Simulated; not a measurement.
**Tert-butanol (C₄H₁₀O): from a rough start to a minimum**

Aim: relax tert-butanol (C₄H₁₀O) from a cheap starting geometry, then compute its harmonic vibrations to see whether it is a minimum and to get the zero-point energy and entropy, and look at its orbitals and charge.

The runs use an electronic-structure code, Gaussian basis; RKS PBE0-D4/def2-TZVP.

Levels to be run: relaxation at PBE0-D4/def2-TZVP; harmonic vibrations at the same level; a single point in def2-TZVPP for the fields.

## 1. Starting geometry

15 atoms, charge 0, spin multiplicity 1.

Atoms are counted from 1 here; the program's logs count them from 0.

Bond lengths: C1–C2 1.534 Å, C1–H6 1.088 Å, C1–H7 1.090 Å, C1–H8 1.087 Å, C2–C3 1.528 Å, C2–C4 1.534 Å, C2–O5 1.420 Å, C3–H9 1.087 Å, C3–H10 1.086 Å, C3–H11 1.086 Å, C4–H12 1.087 Å, C4–H13 1.088 Å, C4–H14 1.089 Å, O5–H15 0.964 Å. Angles: C2–C1–H6 109.9°, C2–C1–H7 110.6°, C2–C1–H8 110.4°, H6–C1–H7 108.5°, H6–C1–H8 108.8°, H7–C1–H8 108.5°, C1–C2–C3 110.4°, C1–C2–C4 110.0°, C1–C2–O5 110.0°, C3–C2–C4 110.4°, C3–C2–O5 105.9°, C4–C2–O5 110.0°, C2–C3–H9 109.7°, C2–C3–H10 109.7°, C2–C3–H11 110.5°, H9–C3–H10 108.3°, H9–C3–H11 109.3°, H10–C3–H11 109.3° and more.

Coordinates:

```xyz
15

C    -1.2603    0.4879    0.5136
C     0.1418    0.2082   -0.0420
C     1.0373   -0.3851    1.0452
C     0.0504   -0.7462   -1.2394
O     0.7606    1.4248   -0.4351
H    -1.1980    1.2003    1.3332
H    -1.9035    0.9057   -0.2604
H    -1.7130   -0.4297    0.8797
H     1.1177    0.3131    1.8738
H     2.0329   -0.5569    0.6456
H     0.6277   -1.3247    1.4048
H    -0.3675   -1.7008   -0.9320
H     1.0411   -0.9133   -1.6558
H    -0.5847   -0.3241   -2.0173
H     0.2176    1.8407   -1.1139
```

The start is a GFN2-xTB geometry.

## 2. Geometry optimisation, PBE0-D4/def2-TZVP

in.yaml reads:

```yaml
crystal:
  periodic: [false, false, false]
  atoms:
    - {symbol: C, position_ang: [-1.260270, 0.487900, 0.513640]}
    - {symbol: C, position_ang: [0.141760, 0.208190, -0.041990]}
    - {symbol: C, position_ang: [1.037290, -0.385130, 1.045180]}
    - {symbol: C, position_ang: [0.050400, -0.746160, -1.239390]}
    - {symbol: O, position_ang: [0.760570, 1.424820, -0.435140]}
    - {symbol: H, position_ang: [-1.198030, 1.200250, 1.333160]}
    - {symbol: H, position_ang: [-1.903470, 0.905730, -0.260350]}
    - {symbol: H, position_ang: [-1.713050, -0.429680, 0.879690]}
    - {symbol: H, position_ang: [1.117710, 0.313150, 1.873750]}
    - {symbol: H, position_ang: [2.032910, -0.556870, 0.645640]}
    - {symbol: H, position_ang: [0.627730, -1.324680, 1.404840]}
    - {symbol: H, position_ang: [-0.367530, -1.700830, -0.932040]}
    - {symbol: H, position_ang: [1.041100, -0.913280, -1.655770]}
    - {symbol: H, position_ang: [-0.584730, -0.324150, -2.017270]}
    - {symbol: H, position_ang: [0.217610, 1.840740, -1.113940]}
basis:
  gaussian: {orbitals: def2-TZVP}
hamiltonian: {xc: pbe0, dispersion: d4}
relax: {f_tol: 0.005, max_steps: 150}
```

Run with:

```
dft run in.yaml --threads 4 --pin off --events-out ev --progress --plain --max-ram 10444MiB
```

The runs that follow: Harmonic vibrations; A single point for the fields.

Before running them: what should the planned runs give, taken together? Wanted: point group; shift from the start; total energy; dispersion term; dipole moment; lowest, highest wavenumber; zero-point energy; HOMO, LUMO.

The runs gave:

| quantity | value |
| --- | --- |
| point group | Cs |
| steps | 5 |
| shift from the start (rms) | 0.016 Å |
| total energy | -6353.7258 eV |
| dispersion term | -231 meV |
| dipole moment | 1.54 D |
| lowest, highest wavenumber | 205, 3848 cm⁻¹ |
| zero-point energy | 85.1 kcal/mol |
| entropy at 298.15 K | 323.2 J/(mol K) |
| HOMO, LUMO | -7.74, 0.83 eV |

The relaxed geometry lies 0.016 Å (rms) from the start; the bond that changed most is C2–C4, from 1.534 to 1.523 Å. All wavenumbers are real, so the end point is a minimum. The stiffest mode, 3848 cm⁻¹, is an O–H stretch. Harmonic hybrid wavenumbers usually lie a few per cent above measured fundamentals. The largest Mulliken charge, -0.44 e, sits on O5. The HOMO lies mostly on O5 60 %; C1, C2, C4 about 8 % each and the LUMO on H15 23 %; H7, H14 about 11 % each.

**Sources of the measured values.**

From NIST CCCBDB Release 22 (SRD 101), experimental dipoles, for the gas of C4H10O: dipole moment 1.74 D.

Wall times with 15 atoms in the input: PBE0-D4/def2-TZVPP single point, 6 s; PBE0-D4/def2-TZVP relaxation, 26 s; PBE0-D4/def2-TZVP vibrational analysis, 4.1 min. They ran on 4 threads of Arm Neoverse V1. This isn't a like-for-like benchmark. The hosts were shared, so the times are rough. The program was a development build.
